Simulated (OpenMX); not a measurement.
Te2Au under changes of volume

One of the cells (27.377 Å³/atom); the others are scaled copies at fixed shape and fractional positions:

```xyz
3
Lattice="3.6212 -2.2219 0.0000 3.6212 2.2219 0.0000 -0.0034 0.0000 5.1039" Properties=species:S:1:pos:R:3 pbc="T T T"
Au    0.0000    0.0000    0.0000
Te    2.2474    0.0000    3.6323
Te    4.9915    0.0000    1.4716
```

- Program: OpenMX 3.8.5
- Functional: PBE
- Potentials or basis: OpenMX 2013 PBE set, Au7.0-s3p2d2f1, Te7.0-s3p2d2f1, fixed grid of 50 × 50 × 70 points
- k mesh: 7 × 7 × 5
- Occupations: fermi-dirac, width 0.05 eV
- Spin: no spin polarisation

```tsv
volume (Å³/atom)	energy over the lowest point (meV/atom)	largest force (eV/Å)
25.230	76.42	1.095
25.767	?	?
26.303	28.15	0.725
27.377	4.40	0.458
27.914	0.04	0.309
28.451	0.00	0.244
```

**Question.** What does the run at 25.767 Å³/atom give?

**Answer.** Energy over the lowest point 48.89 meV/atom; largest force 0.880 eV/Å.

Worked out: A Birch-Murnaghan fit of order 3 (a polynomial in V^(-2/3)) to the other rows has its minimum at 28.19 Å³/atom with B0 = V·E''(V) = 63 GPa and B' = 5.2 at fixed shape and positions, which overstates the stiffness. It gives 48.82 meV/atom at 25.767 Å³/atom, against the run's 48.89.

Energies are extrapolated to zero smearing.

Caveats: the basis has few d functions beyond the semicore shells, which can make volumes several per cent too large; the basis of atomic orbitals isn't converged, which shifts pressures, moduli and gaps; forces of over 1 eV/Å show positions far from the minimum, so gaps and moduli don't describe the material at rest (some runs).

Cost: 6 timed runs behind this (PBE single point; inputs of 3 atoms) needed 5.1 to 6.5 min of wall time each (median 5.8 min), on one thread of Intel Xeon at 2.7 GHz. Launch command: `openmx Te2Au.dat -nt 1 > Te2Au.std`. The hosts were shared with other jobs, which can slow a run.
